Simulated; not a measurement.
Every step of a relaxation of Mo2N

DFT, PBEsol, PAW with the program's default frozen-core files, scalar-relativistic; a Γ-centred 15×15×15 k mesh, Fermi–Dirac smearing of 0.05 eV, no spin polarisation. The run relaxes shape and atoms at held volume.

Command: `dft run input.yaml --threads 1 --pin off --max-ram 3072MiB --backend cpu --events-out ev --progress --plain --runs-dir out` It took 28 s on 1 thread of Intel(R) Xeon(R) 6975P-C (Granite Rapids), on a shared host, peak memory 0.5 GiB.

PAW: frozen-core files, cutoff 420 eV; forces are relaxed below 0.01 eV/Å.

Each step lists its free energy a cell above the last geometry, the pressure, the cell vectors (Å), and Cartesian positions (Å) with forces (eV/Å).

The first step:

```
step 1  dF = 105.27 meV  P = 230.4 GPa
  cell 1.2793 0.7386 4.4414  -1.2793 0.7386 4.4414  0.0000 -1.4772 4.4414
  Mo 0.0000 0.0000 3.2363   0.0000 0.0000 -3.0491
  Mo 0.0000 0.0000 10.0878   0.0000 0.0000 3.0491
  N 0.0000 0.0000 0.0000   0.0000 0.0000 0.0000
```

The PAW files were made under PBE. The structure type is held throughout; the real material can change phase at far lower pressure.

The symmetry of the start is kept and no stability test is made, so the end need not be the stable phase.

Where does the relaxation end, and by which steps?

After 5 geometries, with conventional a, b, c = 2.550, 2.550, 13.414 Å, at 8.393 Å³/atom and 224.9 GPa in space group R-3m, with a shortest distance of 1.929 Å. The further steps:
```
step 2  dF = 21.70 meV  P = 224.7 GPa
  cell 1.2823 0.7403 4.4207  -1.2823 0.7403 4.4207  0.0000 -1.4806 4.4207
  Mo 0.0000 0.0000 3.1781   0.0000 0.0000 1.0598
  Mo 0.0000 0.0000 10.0840   0.0000 0.0000 -1.0598
  N 0.0000 0.0000 0.0000   0.0000 0.0000 0.0000
step 3  dF = 0.56 meV  P = 225.2 GPa
  cell 1.2767 0.7371 4.4597  -1.2767 0.7371 4.4597  0.0000 -1.4742 4.4597
  Mo 0.0000 0.0000 3.2166   0.0000 0.0000 -0.0509
  Mo 0.0000 0.0000 10.1624   0.0000 0.0000 0.0509
  N 0.0000 0.0000 0.0000   0.0000 0.0000 0.0000
step 4  dF = 0.02 meV  P = 225.0 GPa
  cell 1.2753 0.7363 4.4694  -1.2753 0.7363 4.4694  0.0000 -1.4726 4.4694
  Mo 0.0000 0.0000 3.2230   0.0000 0.0000 -0.0206
  Mo 0.0000 0.0000 10.1851   0.0000 0.0000 0.0206
  N 0.0000 0.0000 0.0000   0.0000 0.0000 0.0000
step 5  dF = 0.00 meV  P = 224.9 GPa
  cell 1.2750 0.7361 4.4713  -1.2750 0.7361 4.4713  0.0000 -1.4722 4.4713
  Mo 0.0000 0.0000 3.2241   0.0000 0.0000 -0.0003
  Mo 0.0000 0.0000 10.1898   0.0000 0.0000 0.0003
  N 0.0000 0.0000 0.0000   0.0000 0.0000 0.0000
step 6  dF = 0.01 meV  P = 224.9 GPa  (same geometry on a basis chosen anew; earlier energies don't compare to the last digit)
  cell 1.2750 0.7361 4.4713  -1.2750 0.7361 4.4713  0.0000 -1.4722 4.4713
  Mo 0.0000 0.0000 3.2241   0.0000 0.0000 -0.0003
  Mo 0.0000 0.0000 10.1898   0.0000 0.0000 0.0003
  N 0.0000 0.0000 0.0000   0.0000 0.0000 0.0000
```
